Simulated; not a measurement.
A run of the program is set up as follows.

File input.yaml:

```yaml
crystal:
  lattice:
    - [3.25266425, 0.0, 0.0]
    - [0.0, 3.25266425, 0.0]
    - [0.0, 0.0, 3.25266425]
  atoms:
    - { symbol: Zr, position: [0.497105, 0.488928, 0.493178] }
    - { symbol: Cu, position: [-0.017471, 0.000555, 0.004119] }
kpoints:
  mp_grid: { grid: [8, 8, 8] }
scf:
  occupations: { method: fermi_dirac, width: 0.05 }
hamiltonian:
  xc: pbe
  pseudopotentials: { kind: all_electron, lapw: { basis_error: 0.001 } }
output:
  forces: true
  stress: true
  eigenvalues: true
  populations: true
```

Potentials or basis: all-electron LAPW, scalar-relativistic.

Run with:

```console
$ dft run input.yaml --threads 1 --pin off --max-ram 3072MiB --backend cpu --events-out ev --progress --plain --runs-dir out
```

Problem. Predict the band gap on the k mesh.

Solution. None (metal or under the smearing width).

Problem. Estimate the pressure.

Solution. 2.3 GPa.

Problem. What does it give for the largest force?

Solution. 0.242 eV/Å.

Forces on the atoms (eV/Å):
```
Zr  -0.163  0.130  0.123
Cu   0.163 -0.130 -0.123
```

The PBE single point behind this (2 atoms in its input) took 3.5 min on one thread of Intel Xeon at 2.5 GHz (Skylake/Cascade Lake), with a peak memory of 0.71 GiB. The host was shared with other jobs. The program was a development build.
